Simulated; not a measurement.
Computed with DFT PBE, scalar-relativistic, plane waves, PAW. Settings: cutoff 420 eV, Γ-centred meshes spaced at most about 0.3 Å⁻¹, and about 0.25 Å⁻¹ or finer for metals (2π included), Gaussian smearing. Collinear spin in cells that started with moments and kept them past the coarse steps, no spin elsewhere.

Temperature and zero-point effects are left out. Lower structures may exist.

Question: Which of these relaxed structures of TiS2 is the lowest in energy?
A.

```
Ti S
1.0
     0.00000    4.91532    4.91532
     4.91532    0.00000    4.91532
     4.91532    4.91532    0.00000
Ti S
4 8
Direct
  0.12500 0.12500 0.62500
  0.12500 0.62500 0.12500
  0.62500 0.12500 0.12500
  0.12500 0.12500 0.12500
  0.37253 0.37253 0.37253
  0.36759 0.87747 0.87747
  0.87747 0.87747 0.36759
  0.87747 0.36759 0.87747
  0.87747 0.87747 0.87747
  0.88241 0.37253 0.37253
  0.37253 0.88241 0.37253
  0.37253 0.37253 0.88241
```

B.

```
Ti S
1.0
     3.41624    0.00000    0.00000
    -1.70812    2.95855    0.00000
     0.00000    0.00000    6.57375
Ti S
1 2
Cartesian
  0.0000 0.0000 0.0000
  0.0000 1.9724 1.4182
  1.7081 0.9862 5.1555
```

C.

```
Ti S
1.0
     4.61311    0.00000    0.00000
     0.00000    4.61311    0.00000
     0.00000    0.00000    3.92322
Ti S
1 2
Direct
  0.50000 0.50000 0.50000
  0.50000 0.00000 0.50000
  0.00000 0.50000 0.50000
```

Answer: B. It has the cadmium iodide type, space group P-3m1 (No. 164); the next, A, with space group Fd-3m (No. 227), lies 23 meV/atom higher. Largest moments: B no spin, A no spin, C 0.4 μB. Counting S atoms around Ti (those within 1.25 times the shortest such distance or 1.15 times the sum of covalent radii, 1.27 where that leaves under three), the lowest and the next both have Ti 6.

Weakly bound directions are ill-defined at this level, which has no dispersion term (P-3m1), and this can change margins and order among such cells. The magnetic state reached may not be the lowest. The P-3m1 cell at 22.1 Å³/atom was relaxed from a cell as deposited in COD. The Fd-3m cell at 19.8 Å³/atom was relaxed from a Materials Project cell. Cells relaxed within their symmetry can be saddle points. Some candidate types were left out of the draw beforehand, so a known form may be missing.

Timing: 3 of the runs behind this (PBE cell relaxation; inputs of 3 to 12 atoms) took 19 to 80 s of wall time each, on one thread of Intel Xeon 6975P-C (Granite Rapids). Launch command: `dft run input.yaml --threads 1 --pin off --max-ram 2560MiB --backend cpu --events-out ev --progress --plain --runs-dir out`. The hosts were shared with other jobs. The program was a development build.
